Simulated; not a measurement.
YHSe: clamped-ion strain scan

These are results of DFT LDA, scalar-relativistic, plane waves, PAW, not measurements. Settings: plane waves to 420 eV, k-mesh 9×9×8 (Γ-centred), Gaussian smearing 0.05 eV. No spin polarisation. Energies are free energies at this smearing, counted from the undisturbed cell; pressure is positive in compression.

The starting cell (as given, not relaxed at this level; it stands at -5.6 GPa, and it needn't be the usual structure):

```
Y H Se
1.0
     3.84093    0.00000    0.00000
    -1.92047    3.32634    0.00000
     0.00000    0.00000    3.91555
Y H Se
1 1 1
Direct
  0.00000 0.00000 0.00000
  0.33333 0.66667 0.00000
  0.66667 0.33333 0.50000
```

The cell is strained by ε times the Voigt pattern (1, -1, 0, 0, 0, 0) (xx, yy, zz, yz, xz, xy; engineering shear) with fractional coordinates fixed.

| ε | ΔE (meV/atom) |
| --- | --- |
| -0.1500 | 282.5 |
| -0.0750 | 67.6 |
| 0.0000 | 0.0 |
| 0.0375 | 17.1 |
| 0.1125 | 161.4 |

(1) Predict the stress summed along the pattern (GPa, tension positive) at each point.

Answers

(1)
| ε | stress summed along the pattern (GPa, tension positive) |
| --- | --- |
| -0.1500 | -37.22 |
| -0.0750 | -17.95 |
| 0.0000 | 0.00 |
| 0.0375 | 9.21 |
| 0.1125 | 28.71 |

Timing: 5 of the runs behind this (LDA single point; inputs of 3 atoms) took 5.9 to 12 s of wall time each (median 11 s), on one thread (processor not recorded). The program was a development build.
